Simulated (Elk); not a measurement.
# MgS (F-43m) in Elk: bands dos with TB-mBJ

Aim: the bands dos of MgS with TB-mBJ.

Program: Elk 11.2.3 (patched build). These are calculated values, not measurements. Logs are shortened: lines on timing, memory, paths and dates and some standing lists are left out, and cuts for length are marked.

## 1. The structure

It takes space group F-43m (No. 216, cubic). The conventional cell has a = 5.666 Å, b = 5.666 Å, c = 5.666 Å, α = 90.00°, β = 90.00°, γ = 90.00°. S (site symmetry -43m) has 4 Mg at 2.45 Å as nearest neighbours. Around Mg (site symmetry -43m) lie 4 S at 2.45 Å.

The cell comes from a database or a generator and needn't be the stable form of this composition.

## 2. Bands dos, TB-mBJ

elk.in

```
tasks
  0
  21
  10

xctype
  100 208 12

rgkmax
  8.0

gmaxvr
  14.0

lmaxapw
  9

lmaxo
  8

nrmtscf
  1.5

nempty
  8

epsengy
  1e-05

maxscl
  120

stype
  3

swidth
  0.001837466

mixtype
  1

beta0
  0.15

metagga
  .true.

wplot
  200 100 1
  -0.6 0.5

plot1d
  10 80
  0.0 0.0 0.0
  0.5 0.0 0.5
  0.5 0.25 0.75
  0.375 0.375 0.75
  0.0 0.0 0.0
  0.5 0.5 0.5
  0.625 0.25 0.625
  0.5 0.25 0.75
  0.5 0.5 0.5
  0.375 0.375 0.75

sppath
  './'

avec
  0.00000000000 5.35382096664 5.35382096664
  5.35382096664 0.00000000000 5.35382096664
  5.35382096664 5.35382096664 0.00000000000

atoms
  2
  'S.in'
  1
  0.2500000000 0.2500000000 0.2500000000   0.000 0.000 0.000
  'Mg.in'
  1
  0.0000000000 0.0000000000 0.0000000000   0.000 0.000 0.000

ngridk
  8 8 8
```

S.in

```
 'S'                                        : spsymb
 'sulphur'                                  : spname
  -16.0000                                  : spzn
   58450.91931                              : spmass
  0.500000E-06    2.2000    35.5775    400    : rminsp, rmt, rmaxsp, nrmt
   7                                        : nstsp
   1   0   1   2.00000  T                   : nsp, lsp, ksp, occsp, spcore
   2   0   1   2.00000  T
   2   1   1   2.00000  T
   2   1   2   4.00000  T
   3   0   1   2.00000  F
   3   1   1   2.00000  F
   3   1   2   2.00000  F
   1                                        : apword
    0.1500   0  F                           : apwe0, apwdm, apwve
   0                                        : nlx
  4    : nlorb
   0   2                                    : lorbl, lorbord
    0.1500   0  F                           : lorbe0, lorbdm, lorbve
    0.1500   1  F
   1   2                                    : lorbl, lorbord
    0.1500   0  F                           : lorbe0, lorbdm, lorbve
    0.1500   1  F
   0   2                                    : lorbl, lorbord
    0.1500   0  F                           : lorbe0, lorbdm, lorbve
   -0.6346   0  T
   2   2
    0.3000   0  F
    0.3000   1  F
```

Mg.in

```
 'Mg'                                       : spsymb
 'magnesium'                                : spname
  -12.0000                                  : spzn
   44305.30466                              : spmass
  0.577350E-06    2.2000    43.7580    400    : rminsp, rmt, rmaxsp, nrmt
   5                                        : nstsp
   1   0   1   2.00000  T                   : nsp, lsp, ksp, occsp, spcore
   2   0   1   2.00000  F
   2   1   1   2.00000  F
   2   1   2   4.00000  F
   3   0   1   2.00000  F
   1                                        : apword
    0.1500   0  F                           : apwe0, apwdm, apwve
   0                                        : nlx
  5    : nlorb
   0   2                                    : lorbl, lorbord
    0.1500   0  F                           : lorbe0, lorbdm, lorbve
    0.1500   1  F
   1   2                                    : lorbl, lorbord
    0.1500   0  F                           : lorbe0, lorbdm, lorbve
    0.1500   1  F
   0   2                                    : lorbl, lorbord
    0.1500   0  F                           : lorbe0, lorbdm, lorbve
   -2.9139   0  T
   1   2                                    : lorbl, lorbord
    0.1500   0  F                           : lorbe0, lorbdm, lorbve
   -1.7134   0  T
   2   2
    0.3000   0  F
    0.3000   1  F
```

Potentials or basis: APW+lo.

Command:

```bash
> OMP_NUM_THREADS=2 elk
```

INFO.OUT:

```text
┌─────────────────────────┐
│ Elk code version 11.2.3 │
└─────────────────────────┘

All units are atomic (Hartree, Bohr, etc.)

┌─────────────────────────────────────────────────┐
│ Ground-state run starting from atomic densities │
└─────────────────────────────────────────────────┘

Lattice vectors :
   0.000000000       5.353820967       5.353820967
   5.353820967       0.000000000       5.353820967
   5.353820967       5.353820967       0.000000000

Reciprocal lattice vectors :
 -0.5867944919      0.5867944919      0.5867944919
  0.5867944919     -0.5867944919      0.5867944919
  0.5867944919      0.5867944919     -0.5867944919

Unit cell volume      :    306.9174125
Brillouin zone volume :   0.8081985686

Muffin-tin inner radius fraction :   0.1000000000E-01

Nuclei treated as point charges

Species : 1 (S)
 parameters loaded from : S.in
 name : sulphur
 nuclear charge    :   -16.00000000
 electronic charge :    16.00000000
 atomic mass :    58450.91931
 muffin-tin radius :    2.200000000
 number of radial points in muffin-tin :   1197
 inner part over the whole radius :   0.9891773483E-02
 number on inner part of muffin-tin    :    785
 approximate nuclear radius :   0.6195814986E-04
 number of mesh points to nuclear radius :    262
 atomic positions (lattice), magnetic fields (Cartesian) :
  1 :   0.00000000  0.00000000  0.00000000    0.00000000  0.00000000  0.00000000

Species : 2 (Mg)
 parameters loaded from : Mg.in
 name : magnesium
 nuclear charge    :   -12.00000000
 electronic charge :    12.00000000
 atomic mass :    44305.30466
 muffin-tin radius :    2.200000000
 number of radial points in muffin-tin :   1197
 inner part over the whole radius :   0.9891773483E-02
 number on inner part of muffin-tin    :    785
 approximate nuclear radius :   0.5710277704E-04
 number of mesh points to nuclear radius :    255
 atomic positions (lattice), magnetic fields (Cartesian) :
  1 :   0.75000000  0.75000000  0.75000000    0.00000000  0.00000000  0.00000000

Total number of atoms per unit cell :    2
Total muffin-tin volume :    89.20447620
 ratio of muffin-tin to unit cell volume :   0.2906465146

Spin treatment :
 spin-unpolarised

Number of Bravais lattice symmetries :   48
Number of crystal symmetries         :   24
Crystal has no inversion symmetry
Complex Hermitian eigensolver will be used

k-point grid :      8     8     8
k-point offset :    0.000000000       0.000000000       0.000000000
k-point set is reduced with full crystal symmetry group
Total number of k-points :       43

Muffin-tin radius times maximum |G+k| :    8.000000000
 using average radius
Maximum |G+k| for APW functions       :    3.636363636
Maximum (1/2)|G+k|²                   :    6.611570248
Maximum |G| for potential and density :    16.00000000
Constant for pseudocharge density :    9
 order of it for each species :   16  16
 order of it for pair densities of each species (exact exchange by exxq0 0: 18) :   13  13
Radial integration step length :    1

G-vector grid sizes :     40    40    40
Number of G-vectors :    21187

Maximum angular momentum used for
 APW functions            :    9
 outer part of muffin-tin :    8
 inner part of muffin-tin :    2

Total nuclear charge    :   -28.00000000
Total core charge       :    12.00000000
Total valence charge    :    16.00000000
Total excess charge     :    0.000000000
Total electronic charge :    28.00000000

Effective Wigner radius, rₛ :    1.378028805

Number of empty states         :     16
Total number of valence states :     25
Total number of core states    :     12

Third-order local-orbitals added for an l without core states : T
Total number of local-orbitals :     36

Using Libxc version 7.0.0
Exchange-correlation functional :    100   208    12
 mgga_x_tb09; lda_c_pw
 gradient requirement :    6
 meta-GGA
 potential-only functional

Smearing type :    3
 Fermi-Dirac
Smearing width :   0.1837466000E-02
Effective electronic temperature (K) :    580.2258717

Mixing type :    1
 Adaptive linear mixing

Kohn-Sham potential initialised from atomic data

┌──────────────────────────────┐
│ Self-consistent loop started │
└──────────────────────────────┘

┌─────────────────┐
│ Loop number : 1 │
└─────────────────┘

Energies :
 Fermi                       :    -0.47677493591223
 sum of occupied eigenvalues :     -376.26208645485
 electron kinetic            :      618.87296070400
 core electron kinetic       :      526.29865140806
 Coulomb                     :     -1192.8138187947
 Coulomb potential           :     -886.78487204558
 nuclear-nuclear             :     -100.01680367396
 electron-nuclear            :     -1300.7897898232
 Madelung                    :     -749.42138277192
 xc potential                :     -108.35017511326
 exchange                    :      0.0000000000000
 correlation                 :      0.0000000000000
 electron entropic           :    -0.44197939987511E-11
 total energy                :     -573.94085809071

Density of states at Fermi energy :   0.5442251770E-07
 (states/Hartree/unit cell)

Estimated indirect band gap :   0.2378543297
 from k-point 1 to k-point 1
Estimated direct band gap   :   0.2378543297
 at k-point 1

Charges :
 core                        :    12.00000000
 valence                     :    16.00000000
 interstitial                :    1.368490147
 muffin-tins (core leakage)
  species : 1 (S)
   atom 1                    :    16.34001799     (  0.1646589591E-04)
  species : 2 (Mg)
   atom 1                    :    10.29149186     ( -0.1155612761E-07)
 total in muffin-tins        :    26.63150985
 total calculated charge     :    28.00005473
 total charge                :    28.00000000
 error                       :   0.5473193102E-04

Tran-Blaha '09 constant c :    1.426937493

┌─────────────────┐
│ Loop number : 2 │
└─────────────────┘

Energies :
 Fermi                       :    -0.18800977715654
 sum of occupied eigenvalues :     -355.97942214128
 electron kinetic            :      606.61929744673
 core electron kinetic       :      523.36401687789
 Coulomb                     :     -1178.2666435857
 Coulomb potential           :     -884.21002033262
 nuclear-nuclear             :     -100.01680367396
 electron-nuclear            :     -1274.1029756168
 Madelung                    :     -736.16163341938
 xc potential                :     -78.388699255402
 exchange                    :      0.0000000000000
 correlation                 :      0.0000000000000
 electron entropic           :    -0.41976130127096E-11
 total energy                :     -571.64734613896

Density of states at Fermi energy :   0.5442517110E-07
 (states/Hartree/unit cell)

Estimated indirect band gap :   0.1575320525
 from k-point 1 to k-point 1
Estimated direct band gap   :   0.1575320525
 at k-point 1

Charges :
 core                        :    12.00000000
 valence                     :    16.00000000
 interstitial                :    2.163051712
 muffin-tins (core leakage)
  species : 1 (S)
   atom 1                    :    15.34935163     (  0.3312525647E-04)
  species : 2 (Mg)
   atom 1                    :    10.48759666     ( -0.1155613116E-07)
 total in muffin-tins        :    25.83694829
 total calculated charge     :    28.00003111
 total charge                :    28.00000000
 error                       :   0.3110520257E-04

Tran-Blaha '09 constant c :    1.292600200

RMS change in Kohn-Sham potential (target) :    47.50344534     (   1000000.000    )
Absolute change in total energy (target)   :    2.293511952     (  0.1000000000E-05)

[... 16 loops left out; their totals and residuals stand in TOTENERGY.OUT and RMSDVS.OUT ...]

┌──────────────────┐
│ Loop number : 19 │
└──────────────────┘

Energies :
 Fermi                       :     0.88152027419434E-01
 sum of occupied eigenvalues :     -332.41888391625
 electron kinetic            :      604.11350841531
 core electron kinetic       :      526.21203661115
 Coulomb                     :     -1161.3843980957
 Coulomb potential           :     -878.60370522933
 nuclear-nuclear             :     -100.01680367396
 electron-nuclear            :     -1246.0340941539
 Madelung                    :     -722.08254548107
 xc potential                :     -57.928687102222
 exchange                    :      0.0000000000000
 correlation                 :      0.0000000000000
 electron entropic           :    -0.41400241321000E-11
 total energy                :     -557.27088968044

Density of states at Fermi energy :   0.5442319199E-07
 (states/Hartree/unit cell)

Estimated indirect band gap :   0.1871680912
 from k-point 1 to k-point 1
Estimated direct band gap   :   0.1871680912
 at k-point 1

Charges :
 core                        :    12.00000000
 valence                     :    16.00000000
 interstitial                :    2.799445226
 muffin-tins (core leakage)
  species : 1 (S)
   atom 1                    :    14.75228190     (  0.6604777271E-04)
  species : 2 (Mg)
   atom 1                    :    10.44827287     ( -0.1155612717E-07)
 total in muffin-tins        :    25.20055477
 total calculated charge     :    27.99998619
 total charge                :    28.00000000
 error                       :   0.1380712792E-04

Tran-Blaha '09 constant c :    1.255722191

RMS change in Kohn-Sham potential (target) :   0.9365191042E-02 (   1000000.000    )
Absolute change in total energy (target)   :   0.3851378096E-06 (  0.1000000000E-05)

Convergence targets achieved

┌──────────────────┐
│ Loop number : 20 │
└──────────────────┘

Energies :
 Fermi                       :     0.88152029641396E-01
 sum of occupied eigenvalues :     -332.41888363577
 electron kinetic            :      604.11350840805
 core electron kinetic       :      526.21203653405
 Coulomb                     :     -1161.3843979438
 Coulomb potential           :     -878.60370495003
 nuclear-nuclear             :     -100.01680367396
 electron-nuclear            :     -1246.0340941280
 Madelung                    :     -722.08254546881
 xc potential                :     -57.928687093795
 exchange                    :      0.0000000000000
 correlation                 :      0.0000000000000
 electron entropic           :    -0.41400237252072E-11
 total energy                :     -557.27088953578

Density of states at Fermi energy :   0.5442319236E-07
 (states/Hartree/unit cell)

Estimated indirect band gap :   0.1871680949
 from k-point 1 to k-point 1
Estimated direct band gap   :   0.1871680949
 at k-point 1

Charges :
 core                        :    12.00000000
 valence                     :    16.00000000
 interstitial                :    2.799445215
 muffin-tins (core leakage)
  species : 1 (S)
   atom 1                    :    14.75228192     (  0.6604777335E-04)
  species : 2 (Mg)
   atom 1                    :    10.44827287     ( -0.1155613161E-07)
 total in muffin-tins        :    25.20055478
 total calculated charge     :    27.99998619
 total charge                :    28.00000000
 error                       :   0.1380712746E-04

Tran-Blaha '09 constant c :    1.255722194

┌──────────────────────────────┐
│ Self-consistent loop stopped │
└──────────────────────────────┘

Wrote STATE.OUT
```

Run time: 62 s. Hardware: 2 threads of Arm Neoverse V2, shared host; peak memory 0.14 GiB.

Results:

* Band gap on the k mesh: 5.09 eV, direct
* Band gap along the path: 5.09 eV, direct

Levels at the corners of the path, in eV from the valence-band top:
```
point  band 5  band 6  band 7  band 8  band 9  band 10  band 11  band 12
    Γ  -11.11    0.00    0.00    0.00    5.09     8.80     8.80     8.80
    X  -10.30   -2.42   -0.89   -0.89    5.18     6.71    12.60    13.79
    W  -10.30   -1.95   -1.58   -1.09    6.65     8.91     9.03     9.67
    K  -10.32   -2.12   -1.58   -0.70    6.05     7.95    10.55    11.01
    Γ  -11.11    0.00    0.00    0.00    5.09     8.80     8.80     8.80
    L  -10.50   -2.68   -0.29   -0.29    6.42     8.51     8.51    10.09
    U  -10.32   -2.12   -1.58   -0.70    6.05     7.95    10.55    11.01
    W  -10.30   -1.95   -1.58   -1.09    6.65     8.91     9.03     9.67
    L  -10.50   -2.68   -0.29   -0.29    6.42     8.51     8.51    10.09
    K  -10.32   -2.12   -1.58   -0.70    6.05     7.95    10.55    11.01
```

States per cell in windows of 0.5 eV (zero at the valence-band top; states under -8 eV left out):
```csv
from (eV),total,S1_p,Mg2_s,S1_d,Mg2_p,S1_s,Mg2_d
-8.0,0.00,0.00,0.00,0.00,0.00,0.00,0.00
-7.5,0.00,0.00,0.00,0.00,0.00,0.00,0.00
-7.0,0.00,0.00,0.00,0.00,0.00,0.00,0.00
-6.5,0.00,0.00,0.00,0.00,0.00,0.00,0.00
-6.0,0.00,0.00,0.00,0.00,0.00,0.00,0.00
-5.5,0.00,0.00,0.00,0.00,0.00,0.00,0.00
-5.0,0.00,0.00,0.00,0.00,0.00,0.00,0.00
-4.5,0.00,0.00,0.00,0.00,0.00,0.00,0.00
-4.0,0.00,0.00,0.00,0.00,0.00,0.00,0.00
-3.5,0.00,0.00,0.00,0.00,0.00,0.00,0.00
-3.0,0.06,0.03,0.00,0.00,0.00,0.00,0.00
-2.5,1.08,0.49,0.08,0.00,0.02,0.01,0.00
-2.0,0.79,0.38,0.05,0.00,0.01,0.01,0.01
-1.5,0.87,0.46,0.02,0.00,0.03,0.00,0.01
-1.0,1.56,0.89,0.01,0.00,0.06,0.00,0.02
-0.5,1.61,0.98,0.00,0.00,0.05,0.00,0.03
0.0,0.03,0.02,0.00,0.00,0.00,0.00,0.00
0.5,0.00,0.00,0.00,0.00,0.00,0.00,0.00
1.0,0.00,0.00,0.00,0.00,0.00,0.00,0.00
1.5,0.00,0.00,0.00,0.00,0.00,0.00,0.00
2.0,0.00,0.00,0.00,0.00,0.00,0.00,0.00
2.5,0.00,0.00,0.00,0.00,0.00,0.00,0.00
3.0,0.00,0.00,0.00,0.00,0.00,0.00,0.00
3.5,0.00,0.00,0.00,0.00,0.00,0.00,0.00
4.0,0.00,0.00,0.00,0.00,0.00,0.00,0.00
4.5,0.00,0.00,0.00,0.00,0.00,0.00,0.00
5.0,0.03,0.00,0.00,0.00,0.00,0.00,0.00
5.5,0.18,0.01,0.01,0.01,0.01,0.01,0.00
6.0,0.41,0.02,0.01,0.03,0.02,0.02,0.01
6.5,1.20,0.07,0.08,0.10,0.05,0.06,0.02
7.0,0.36,0.02,0.04,0.05,0.01,0.01,0.01
7.5,0.64,0.04,0.07,0.09,0.02,0.01,0.02
```

Caveat: this is a model potential without an energy functional, so only levels have meaning.
